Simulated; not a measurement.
Runs of the program on SiOs. The structure is cubic, space group Pm-3m (No. 221). Conventional cell: a = 2.938 Å, b = 2.938 Å, c = 2.938 Å, α = 90.00°, β = 90.00°, γ = 90.00°. Os (site symmetry m-3m) has 8 Si at 2.54 Å as nearest neighbours. Si (site symmetry m-3m) is surrounded by 8 Os at 2.54 Å. The cell comes from a database or a generator and needn't be the stable form of this composition.

| task | level | cutoff (eV) | smearing | gap on the mesh (eV) | pressure (GPa) |
| --- | --- | --- | --- | --- | --- |
| single point | LDA | 253 | fermi-dirac 0.05 eV | none | -5.7 |
| single point | RPBE | 253 | gaussian 0.02 eV | none | 9.8 |
| single point | PBEsol | 253 | gaussian 0.1 eV | none | (a) |
| single point | PBE | 253 | gaussian 0.1 eV | none | 6.4 |

Alike in all rows: potentials or basis all-electron LAPW, scalar-relativistic; no spin polarisation; cell as given; k mesh 9 × 9 × 9; basis error allowed 0.001 eV/atom.

Question: Fill in the values left out.

Answer: (a) -1.0.

A k mesh can miss the band edges, and the runs leave out spin-orbit coupling on Os.

A gap of «none» marks a metal or a gap under the smearing width.

Wall-clock times with 2 atoms in the input: PBEsol single point, 19 s; LDA single point, 19 s; RPBE single point, 20 s; PBE single point, 22 s. They ran on one thread of Intel Xeon at 2.5 GHz (Skylake/Cascade Lake). This isn't a like-for-like benchmark. The hosts were shared, and the program was a development build.
